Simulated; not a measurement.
Computed properties of PbCN₂ (Pnma)

All numbers come from an electronic-structure code. No magnetic order and no zero-point or thermal motion.

A 16-atom cell of PbCN₂ (Pnma) from a materials database, relaxed with r2SCAN+rVV10. The symmetry is Pnma (No. 62, orthorhombic); conventional cell a = 5.534 Å, b = 3.830 Å, c = 11.722 Å, 15.53 Å³ an atom. Pb is surrounded by 5 N at 2.35–2.63 Å; C is surrounded by 2 N at 1.22–1.24 Å; N is surrounded by 1 C at 1.24 Å and 3 Pb at 2.35–2.63 Å; N is surrounded by 1 C at 1.22 Å and 2 Pb at 2.57 Å.

```yaml
crystal:
  lattice:
    - [5.53366, 0.00000, 0.00000]
    - [0.00000, 3.83011, 0.00000]
    - [0.00000, 0.00000, 11.72204]
  atoms:
    - { symbol: Pb, position: [0.89020, 0.25000, 0.13770] }
    - { symbol: Pb, position: [0.10980, 0.75000, 0.86230] }
    - { symbol: Pb, position: [0.39020, 0.25000, 0.36230] }
    - { symbol: Pb, position: [0.60980, 0.75000, 0.63770] }
    - { symbol: C, position: [0.61852, 0.25000, 0.90047] }
    - { symbol: C, position: [0.38148, 0.75000, 0.09953] }
    - { symbol: C, position: [0.11852, 0.25000, 0.59953] }
    - { symbol: C, position: [0.88148, 0.75000, 0.40047] }
    - { symbol: N, position: [0.67248, 0.75000, 0.43929] }
    - { symbol: N, position: [0.32752, 0.25000, 0.56071] }
    - { symbol: N, position: [0.17248, 0.75000, 0.06071] }
    - { symbol: N, position: [0.82752, 0.25000, 0.93929] }
    - { symbol: N, position: [0.08115, 0.75000, 0.35733] }
    - { symbol: N, position: [0.91885, 0.25000, 0.64267] }
    - { symbol: N, position: [0.58115, 0.75000, 0.14267] }
    - { symbol: N, position: [0.41885, 0.25000, 0.85733] }
```

On this one geometry the levels give:
```csv
level,k mesh,gap (eV),kind,edges,least direct gap (eV)
PBE+SOC,6×6×2,1.60,indirect,Γ–X (0.46) → U,1.89
r2SCAN,6×6×2,2.02,indirect,Γ–X (0.46) → U,2.32
HSE06,4×4×2,2.51,indirect,Γ–X (0.46) → U,2.87
PBE0,4×4×2,3.19,indirect,Γ–X (0.46) → U,3.57
```
Wave cutoffs: 420 eV, 500 eV (r2SCAN).
Points off the special ones are mesh points or PBE's searched band edges, reused at the other levels. PBE's own run along the path (1.73 eV) came before the search for the edges and missed one, so it isn't listed.

With HSE06 the valence top lies at Γ–X (0.46 of the way from Γ) and the conduction bottom at U, 2.51 eV higher; the smallest vertical gap, at U, is 2.87 eV.

Among these functionals the gap stays indirect.

r2SCAN (ground state on 4×6×2): The clamped-ion dielectric constant comes out as 7.78, 4.53 and 4.94 along x, y and z. Born charges, averaged over directions: Pb +3.57, C +1.87, N -2.82 to -2.61 e. The program notes that the ground state's band table doesn't vouch for all the bands that the response reads.

Only the levels marked +SOC include spin-orbit coupling.

The meshes of the hybrids are coarse, so their gaps aren't converged to the digits shown.

Run times: 8 timed runs behind this (inputs of 16 atoms) took 18 s to 5.2 min of wall time each (median 47 s), on one NVIDIA H100 GPU, with one thread of AMD EPYC 7R13 (Zen 3). Of these: r2SCAN single point, 33 s; PBE band structure, 41 s; r2SCAN+rVV10 relaxation, 52 s; PBE0 single point, 3.1 min; HSE06 single point, 5.2 min. Each time covers all that its run computed. The hosts were shared, so the times are rough. The program was a development build.
